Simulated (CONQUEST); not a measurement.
The system is Nb2AlC.

```xyz
16
Lattice="3.1226 0.0000 0.0000 0.0000 5.4084 0.0000 0.0000 0.0000 13.9381" Properties=species:S:1:pos:R:3 pbc="T T T"
Nb    0.0000    3.6056    8.2200
Nb    1.5613    0.9014    8.2200
Nb    0.0000    1.8028    1.2509
Nb    1.5613    4.5070    1.2509
Nb    0.0000    1.8028    5.7181
Nb    1.5613    4.5070    5.7181
Nb    0.0000    3.6056   12.6871
Nb    1.5613    0.9014   12.6871
Al    0.0000    1.8028   10.4535
Al    1.5613    4.5070   10.4535
Al    0.0000    3.6056    3.4845
Al    1.5613    0.9014    3.4845
C     0.0000    0.0000    6.9690
C     1.5613    2.7042    6.9690
C     0.0000    0.0000    0.0000
C     1.5613    2.7042    0.0000
```

The cell is a database's computed one.

- Program: CONQUEST 1.3
- Task: single point
- Functional: PBE
- Potentials or basis: PseudoDojo NC PBE, DZP, grid cutoff 120 Ha
- k mesh: 9 × 5 × 2
- Occupations: fermi-dirac, width 0.05 eV
- Spin: no spin polarisation

On this cell: pressure 0.8 GPa; largest force 0.158 eV/Å; band gap on the k mesh none (metal or under the smearing width).

The same run follows on a disturbed copy (atoms moved at random, drawn with an rms of 0.05 Å):

```
Nb Al C
1.0
     3.12257    0.00000    0.00000
     0.00000    5.40845    0.00000
     0.00000    0.00000   13.93807
Nb Al C
8 4 4
Cartesian
  0.0117 3.5465 8.2006
  1.5730 0.8422 8.2006
  0.0219 1.7788 1.2098
  1.5832 4.4830 1.2098
  1.5469 4.5130 5.7113
  3.1082 1.8088 5.7113
  1.5280 0.9092 12.6985
  3.0893 3.6134 12.6985
  1.5329 4.4939 10.4577
  3.0942 1.7897 10.4577
  1.5597 0.9373 3.4684
  3.1210 3.6415 3.4684
  0.0231 0.0397 6.9621
  1.5844 2.7439 6.9621
  1.5602 2.6984 0.0182
  3.1215 5.4026 0.0182
```

Question: What does the disturbed cell give?

Answer: The energy (extrapolated to zero smearing) moves by +10.5 meV/atom; pressure 2.1 GPa; largest force 1.183 eV/Å; band gap on the k mesh none (metal or under the smearing width).

Forces on the atoms (eV/Å):
```
Nb   0.047  0.861  0.219
Nb   0.047  0.861  0.219
Nb  -0.301  0.253  0.750
Nb  -0.301  0.253  0.750
Nb   0.347  0.280 -0.008
Nb   0.347  0.280 -0.008
Nb   0.346 -0.185 -0.152
Nb   0.346 -0.185 -0.152
Al   0.050  0.002 -0.082
Al   0.050  0.002 -0.082
Al   0.019 -0.093 -0.018
Al   0.019 -0.093 -0.018
C   -0.442 -1.088 -0.142
C   -0.442 -1.088 -0.142
C   -0.059 -0.048 -0.568
C   -0.059 -0.048 -0.568
```

Stress tensor (GPa, compression positive):
```
 2.46  0.20 -0.79
 0.20  2.11  0.83
-0.79  0.83  1.84
```

Caveats: the box holds several primitive cells, so bands are folded and the points are those of the box's own zone; the basis of atomic orbitals isn't converged, which shifts pressures, moduli and gaps.

Two timed runs behind this (PBE single point) took 5 min of wall time each, on one thread of AMD EPYC 9R45 (Zen 5). Launch command: `OMP_NUM_THREADS=1 Conquest`. The hosts were shared with other jobs.
